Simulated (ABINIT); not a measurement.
Crystal: MnAu.

```xyz
2
Lattice="3.1887 0.0000 0.0000 0.0000 3.1887 0.0000 0.0000 0.0000 3.3099" Properties=species:S:1:pos:R:3 pbc="T T T"
Au    0.0000    0.0000    0.0000
Mn    1.5944    1.5944    1.6549
```

The cell comes from a database or a generator and needn't be the stable form of this composition.

Base run:

```yaml
Program: ABINIT 10.8.3 (patched build)
Functional: PBEsol
Potentials_or_basis: PseudoDojo NC SR PBEsol v0.4.1 standard
Cutoff: 1143 eV
k_mesh: 12 × 12 × 12, shifted
Occupations: methfessel-paxton, width 0.1 eV
Spin: collinear spin, ferromagnetic start
Starting_moments: "[0.0, 4.0] μB"
```

Its results: pressure -8.9 GPa; net moment 4.15 μB per cell; site moments Au +0.11; Mn +3.75 μB.

Problem. The run is repeated on the same cell with these changes: k mesh from 12 × 12 × 12, shifted to 6 × 6 × 6; occupations from methfessel-paxton, width 0.1 eV to fermi-dirac, width 0.05 eV. What comes out?

Solution. Pressure -8.4 GPa; net moment 4.18 μB per cell; site moments Au +0.12; Mn +3.75 μB.

Of two timed runs behind this (inputs of 2 atoms), the shorter took 66 s of wall time and the longer 8.2 min, on 4 MPI ranks of Arm Neoverse V1. Of these: PBEsol single point, 66 s. The hosts were shared with other jobs, which can slow a run.
